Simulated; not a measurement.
# A run on Ge2Sb2Te5 that went wrong

The input below was meant for crystalline Ge2Sb2Te5, with PBE, plane waves and PAW.

```yaml
crystal:
  lattice:
    - [6.839136, -3.066006, 0.0]
    - [6.839136, 3.066006, 0.0]
    - [-6.830977, 0.0, 6.847609]
  atoms:
    - { symbol: Ge, position: [0.497343, 0.497343, 0.011044] }
    - { symbol: Ge, position: [0.284287, 0.284287, 0.18783] }
    - { symbol: Sb, position: [0.11187, 0.11187, 0.417352] }
    - { symbol: Sb, position: [0.901708, 0.901708, 0.587873] }
    - { symbol: Te, position: [0.399959, 0.399959, 0.597118] }
    - { symbol: Te, position: [0.206519, 0.206519, 0.809803], spin: 2.0 }
    - { symbol: Te, position: [0.008324, 0.008324, 0.006435] }
    - { symbol: Te, position: [0.795288, 0.795288, 0.196112] }
    - { symbol: Te, position: [0.594702, 0.594702, 0.386433] }
basis:
  ecutwfc: 420
kpoints:
  mp_grid: { grid: [8, 8, 6] }
hamiltonian:
  xc: pbe
scf:
  occupations: { method: gaussian, width: 0.01 }
output:
  forces: true
  stress: true
  eigenvalues: true
  populations: true
magnetization:
  spin_polarized: false
```

Command:

```bash
dft run input.yaml --threads 2 --pin off --max-ram 5120MiB --backend cpu --events-out ev --progress --plain --runs-dir out
```

From the log:

```text
Error: inconsistent input (magnetization.spin_polarized): false but per-atom `spin:`, `per_species`, `initial_magnetization`, `magnetic_field`, or `spin_locking` is set
```

Problem. Which fault does the input hold?
A. Starting moments without spin polarisation
B. Lattice vectors converted from bohr twice
C. Plain mixing at a large step in a long cell
D. A smearing wider than the gap allows
E. A functional's name that the program doesn't know

Solution. A. Moments need two spin channels. The cure is the moments removed, as this run is meant to be without spin (a magnetic crystal would need spin polarisation switched on instead).

Mended input, as a difference:

```diff
 crystal:
   atoms:
-    - { symbol: Te, position: [0.206519, 0.206519, 0.809803], spin: 2.0 }
+    - { symbol: Te, position: [0.206519, 0.206519, 0.809803] }
-magnetization:
-  spin_polarized: false
```

Result of the mended run: a pressure of -0.07 GPa, a largest force of 0.153 eV/Å, a gap on the mesh of 0.05 eV.

The mended run took 5.1 min on 2 threads of Intel(R) Xeon(R) Processor @ 2.50GHz (Skylake/Cascade Lake), on a shared host, peak memory 1.9 GiB.